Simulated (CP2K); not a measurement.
**V under changes of volume**

One of the cells (13.891 Å³/atom); the others are scaled copies at fixed shape and fractional positions:

```
V
1.0
     2.62293    0.00000    0.00000
    -0.87431    2.47292    0.00000
    -0.87431   -1.23646    2.14161
V
1
Direct
  0.00000 0.00000 0.00000
```

```yaml
Program: CP2K 2026.2
Functional: LDA
Potentials_or_basis: GTH_POTENTIALS V GTH-PADE-q13; TZVP-MOLOPT-PBE-GTH basis
Density_cutoff: 6123 eV
k_mesh: 12 × 12 × 12
Occupations: fermi-dirac, width 0.05 eV
Spin: collinear spin, ferromagnetic start
Starting_moments: "[2.0] μB"
```

| volume (Å³/atom) | energy over the lowest point (meV/atom) | pressure (GPa) |
| --- | --- | --- |
| 13.058 | 0.00 | -7.0 |
| 13.336 | 15.47 | -10.6 |
| 13.613 | ? | ? |
| 13.891 | 63.46 | -16.8 |
| 14.169 | 95.04 | -19.5 |
| 14.447 | 131.08 | -21.9 |
| 14.725 | 171.16 | -24.1 |

**Question.** What does the run at 13.613 Å³/atom give?

**Answer.** Energy over the lowest point 36.79 meV/atom; pressure -13.9 GPa.

Worked out: A Birch-Murnaghan fit of order 3 (a polynomial in V^(-2/3)) to the other rows has no minimum within the range. It gives 36.75 meV/atom at 13.613 Å³/atom, against the run's 36.79, and -dE/dV = -13.9 GPa, against -13.9.

Energies are extrapolated to zero smearing.

Caveats: the basis of atomic orbitals isn't converged, which shifts pressures, moduli and gaps.

Run times: 7 timed runs behind this (LDA single point) needed 1.8 to 3.3 min of wall time each (median 1.9 min), on one thread of Arm Neoverse V2. Launch command: `OMP_NUM_THREADS=1 cp2k.psmp -i v_eos.inp -o v_eos.out`. The hosts were shared with other jobs, which can slow a run.
